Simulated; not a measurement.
## Where the states of MnSe lie

```xyz
4
Lattice="4.1200 0.0000 0.0000 -2.0600 3.5680 0.0000 0.0000 0.0000 6.7200" Properties=species:S:1:pos:R:3 pbc="T T T"
Mn    0.0000    2.3787    0.0000
Mn    2.0600    1.1893    3.3600
Se    0.0000    2.3787    2.5872
Se    2.0600    1.1893    5.9472
```

The cell is COD entry 9008872, as deposited and not checked against the literature; nothing was relaxed.

Runs of this kind can end on a higher state of the open shell or of the magnetic order, so this needn't be the ground state of the method.

Level of theory: DFT, PBE, all-electron LAPW, scalar-relativistic.

Numerical set-up: a Γ-centred 10×10×6 k mesh, Fermi–Dirac smearing of 0.05 eV, basis error target 1 meV/atom, spin-polarised from start moments Mn1 4, Mn2 4 μB, ending with a cell moment of 9.90 μB.

States per eV and cell, averaged over 0.4 eV, from -5.8 to 3.6 eV, with energies (bin centres) from the Fermi level; empty bins are left out. The partial columns, the largest 4 alone, are projections on Löwdin-orthogonalised atomic shells (those that the program's projection atoms carry: the occupied ones and, for some elements, an empty d or f shell; other empty shells have no column), summed over atoms of an element and both spins. Weights on diffuse s and p shells depend on that basis and aren't pure angular character.

```tsv
E (eV)	spin-up	spin-down	Mn 3d	Se 4p	Mn 4s	Se 4s
-5.7	1.19	0.00	0.19	0.76	0.22	0.01
-5.3	3.44	0.00	0.78	2.07	0.53	0.03
-4.9	1.72	1.40	0.83	1.94	0.29	0.01
-4.5	7.73	2.77	4.40	5.49	0.48	0.04
-4.1	0.92	0.88	0.59	1.08	0.09	0.02
-3.7	0.40	2.15	0.62	1.81	0.07	0.01
-3.3	9.61	3.95	9.99	3.32	0.13	0.01
-2.9	3.05	3.86	3.41	3.27	0.07	0.07
-2.5	1.94	0.00	1.39	0.41	0.04	0.05
-2.1	2.28	0.00	1.27	0.85	0.04	0.04
-1.7	1.88	0.00	0.89	0.85	0.04	0.03
-1.3	2.64	0.00	1.07	1.41	0.03	0.02
-0.9	1.84	0.00	0.69	1.05	0.02	0.01
-0.5	0.93	0.00	0.33	0.56	0.01	0.01
-0.1	0.40	0.27	0.37	0.25	0.00	0.00
0.3	0.03	3.98	3.57	0.07	0.04	0.01
0.7	0.00	6.66	6.16	0.09	0.07	0.01
1.1	0.01	4.54	4.17	0.15	0.03	0.03
1.5	0.04	4.35	3.70	0.40	0.05	0.07
1.9	0.08	3.69	2.83	0.58	0.14	0.07
2.3	0.21	1.20	0.87	0.31	0.12	0.03
2.7	0.90	0.31	0.23	0.20	0.37	0.07
3.1	1.22	0.20	0.07	0.19	0.48	0.08
3.5	1.56	0.33	0.05	0.22	0.60	0.08
```

Task: Which of the resolved shells contributes most within 0.3 eV of the Fermi level?

Result: Mn 3d, with 78 % of all states there; Se 4p follows with 13 %.

Task: Where is the centre of the filled Mn 3d states between -14 eV and the top of the filled states?

Result: -3.36 eV from the Fermi level.

Cost: the run behind this (4 atoms in its input) took 2.8 min on one thread (processor not recorded). The program was a development build.
